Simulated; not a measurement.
**Calculated with an electronic-structure code: Ba2NaOsO6, settings compared**

Run with:

```bash
dft run input.yaml --threads 1 --pin off --max-ram 2560MiB --backend cpu --events-out ev --progress --plain --runs-dir out
```

input.yaml:

```yaml
crystal:
  lattice:
    - [0.0, 4.200442, 4.200442]
    - [4.200442, 0.0, 4.200442]
    - [4.200442, 4.200442, 0.0]
  atoms:
    - { symbol: Ba, position: [0.25, 0.25, 0.25] }
    - { symbol: Ba, position: [0.75, 0.75, 0.75] }
    - { symbol: O, position: [0.7744, 0.2256, 0.2256] }
    - { symbol: O, position: [0.2256, 0.7744, 0.2256] }
    - { symbol: O, position: [0.2256, 0.7744, 0.7744] }
    - { symbol: O, position: [0.7744, 0.2256, 0.7744] }
    - { symbol: O, position: [0.2256, 0.2256, 0.7744] }
    - { symbol: O, position: [0.7744, 0.7744, 0.2256] }
    - { symbol: Na, position: [0.5, 0.5, 0.5] }
    - { symbol: Os, position: [0.0, 0.0, 0.0] }
  symmetry: { tolerance: 0.0003 }
kpoints:
  mp_grid: { grid: [4, 4, 4], shift: [0, 0, 0] }
magnetization:
  spin_polarized: false
scf:
  occupations: { method: fermi_dirac }
hamiltonian:
  pseudopotentials: { kind: paw }
  xc: pbe
basis:
  ecutwfc: 420
output:
  forces: true
  stress: true
  eigenvalues: true
```

Origin of the cell: a database entry, scaled a little.

The smearing width isn't typed, so it takes its default of 0.1 eV.

Output of this run (shortened):

```
Pseudopotentials: kind: paw
Pseudopotential: Ba, paw, valence charge 10, recommended cutoff 420 eV (normal), Ba.paw
Pseudopotential: O, paw, valence charge 6, recommended cutoff 420 eV (normal), O.paw
Pseudopotential: Na, paw, valence charge 9, recommended cutoff 420 eV (normal), Na.paw
Pseudopotential: Os, paw, valence charge 16, recommended cutoff 420 eV (normal), Os.paw
Functional definition: PBE
  exchange = pbe_x(kappa = kappa, mu = beta*pi^2/3)
  correlation = pbe_c(beta = beta)
Crystal: 10 atoms, lattice volume = 148.223 Å³
Basis set: ecut = 420 eV, 2891 PW (Γ), exchange–correlation on 80×80×80 points (8 copies of the dense FFT grid, shifted against one another)
Bands: 51, of which v1, the nominal top of the filled ones, is band 41 counted from 1 (40 counted from 0)
Symmetry: 48 space group operations
[… 10 lines left out …]
Initial density: superposition of atomic densities (neutral atoms: chi_scale 0, normalization atom), corrected by the library's trained network
Functional: x = pbe(κ = 0.804, μ = 0.219515), c = pbe(β = 0.066725)
SCF iter   1: F=—  HF=-28179.985261 eV  Δρ=9.55e-4  dr2=9.91e-4  defer=9
SCF iter   2: F=—  HF=-28179.988871 eV  Δρ=5.10e-4  dr2=5.17e-4  defer=10
SCF iter   3: F=—  HF=-28179.989039 eV  Δρ=2.70e-4  dr2=2.10e-4  defer=10
SCF iter   4: F=—  HF=-28179.989104 eV  Δρ=1.27e-4  dr2=2.33e-5  defer=10
SCF iter   5: F=—  HF=-28179.989120 eV  Δρ=3.04e-5  dr2=2.57e-6  defer=10
SCF iter   6: F=—  HF=-28179.989119 eV  Δρ=1.49e-5  dr2=6.17e-7  defer=10
SCF iter   7: F=—  HF=-28179.989119 eV  Δρ=9.32e-6  dr2=1.95e-7  defer=10
SCF iter   8: F=-28179.989119 eV  HF=-28179.989119 eV  Δρ=4.20e-6  dr2=3.61e-8
SCF 1 converged in 8 iterations: F = -28179.989119 eV  dr2 = 3.61e-8
SCF converged after 8 iterations
Free energy (F): -28179.989119 eV
Harris-Foulkes:  -28179.989119 eV  (|F-HF|=2.46e-8)
Internal energy: -28179.824779 eV  (E = F + TS)
E sigma→0 (E₀):  -28179.906949 eV
Entropy (-TS):   -0.164340 eV (-16.434 meV/atom)
Fermi energy:    9.770836 eV
--- Per-component energies (eV) ---
  E_band       = -518.786363
  E_kinetic    = 2059.183890
  E_local      = -5869.312421  (includes V_loc(G=0)·N_el)
  E_nonlocal   = 516.473906
  E_hartree    = 2237.291419
  E_xc         = -1084.212808
  E_vxc        = -1169.680190  (∫ρ·V_xc dr)
  E_paw        = -20671.515799  (= ΣΔE_a)
  E_vpaw       = -530.040909  (= ΣTr[D̂ρ^β])
  E_aug_tail   = 0.014357  (compensation charges beyond the density's cutoff)
  E_ewald      = -5367.747323
  E_smearing   = -0.164340  (= −TS)
  Σ components = -28179.989119   (vs F -28179.989119, Δ=0.00e0)
--- Forces (eV/Å), atoms counted from 1 ---
  atom   1  Ba     0.000000     0.000000     0.000000
  atom   2  Ba     0.000000     0.000000     0.000000
  atom   3  O      0.086681    -0.000000     0.000000
[… 2 lines left out …]
  atom   6  O     -0.000000    -0.086681     0.000000
  atom   7  O     -0.000000     0.000000     0.086681
  atom   8  O      0.000000     0.000000    -0.086681
  atom   9  Na     0.000000    -0.000000     0.000000
  atom  10  Os    -0.000000    -0.000000    -0.000000
  max |Σ_I F_I| component: 3.01e-17 eV/Å
--- Stress (GPa, compression-positive) ---
       -0.916517      -0.000000      -0.000000
        0.000000      -0.916517       0.000000
       -0.000000      -0.000000      -0.916517
  P = ⅓ Tr σ = -0.9165 GPa (-9.165 kbar)
```

The same input was run again with these changes:

1. `basis.ecutwfc` 420 → "800 eV"; `scf.eigensolver.kind` default → davidson; `basis.precision` default → f64
2. `hamiltonian.hubbard` default → { sites: [{ species: Os, l: d, u_eff: 6.0 }], double_counting: amf }
3. `scf.n_extra_bands` default → 8
4. `kpoints.mp_grid.grid` [4, 4, 4] → [4, 3, 5]; `scf.max_iter` default → 50

| run | end | SCF iterations | P (GPa) | max force component (eV/Å) | gap on mesh (eV) | moment (μB) | ΔE(σ→0) (meV/atom) |
| --- | --- | --- | --- | --- | --- | --- | --- |
| base | converged | 8 | -0.92 | 0.087 | – | – | 0 |
| 1 | converged | 7 | -0.93 | 0.084 | – | – | -4.23 |
| 2 | converged | 11 | -0.80 | 0.127 | – | – | – |
| 3 | converged | 8 | -0.92 | 0.087 | – | – | 0.00 |
| 4 | converged | 8 | -0.93 | 0.086 | – | – | -0.40 |

Energies are compared only where functional, datasets, charge and starting cell are the same.

Caveats of the base run: no moments, though an odd count or open d shells may carry them; no spin-orbit coupling, though heavy elements are present; the k mesh is coarse if the cell is a metal.

Run 4: the k mesh keeps only part of the crystal's symmetry.

The base run took 2.3 s on 1 thread of AMD EPYC 9R14 (Zen 4) (shared host), peak memory 0.48 GiB, from the program's own first density.
